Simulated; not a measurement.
A crystal relaxed with r2SCAN has space group C2/m (No. 12) and a = 6.514 Å, b = 8.499 Å, c = 4.688 Å, β = 102.8°.

| atom | site | x | y | z |
| --- | --- | --- | --- | --- |
| Sc | 4h | 0.5000 | 0.8097 | 0.5000 |
| Si | 4i | 0.2240 | 0.0000 | 0.9081 |
| Xx | 2a | 0.0000 | 0.0000 | 0.0000 |
| Xx | 4i | 0.3939 | 0.0000 | 0.2205 |
| Xx | 8j | 0.2360 | 0.1576 | 0.7132 |

The r2SCAN gap is indirect, 4.95 eV (Γ to Y), below the direct gap of 5.13 eV at Y. HSE06 gives an indirect gap of 6.39 eV, from Γ to Y; the least direct gap is 6.58 eV at Y. Meshes: r2SCAN 6×6×6, HSE06 4×4×4. r2SCAN's ε∞ is 3.4 along x and y, 3.2 along z.

Q: Which element is Xx?
A. Se
B. Te
C. S
D. O

A: D. Xx is O: Sc₂Si₂O₇ (started from an entry of an open crystallographic database). Sc has 6 O at 2.09–2.19 Å; Si has 4 O at 1.61–1.63 Å; O has 2 Si at 1.61 Å; O has 1 Si at 1.63 Å and 2 Sc at 2.10 Å; O has 1 Si at 1.63 Å and 2 Sc at 2.09–2.19 Å.

The values are computed, spin-unpolarised, and not measurements.

The meshes of the hybrids are coarse, so their gaps aren't converged to the digits shown.

Timing: 8 timed runs behind this (inputs of 11 atoms) took 9.8 s to 3.5 min of wall time each (median 41 s), on 4 threads of Arm Neoverse V1. Among them: r2SCAN single point, 20 s; HSE06 single point, 2.3 min. The times give a sense of scale, and aren't a controlled comparison. The hosts were shared with other jobs. The program was a development build.
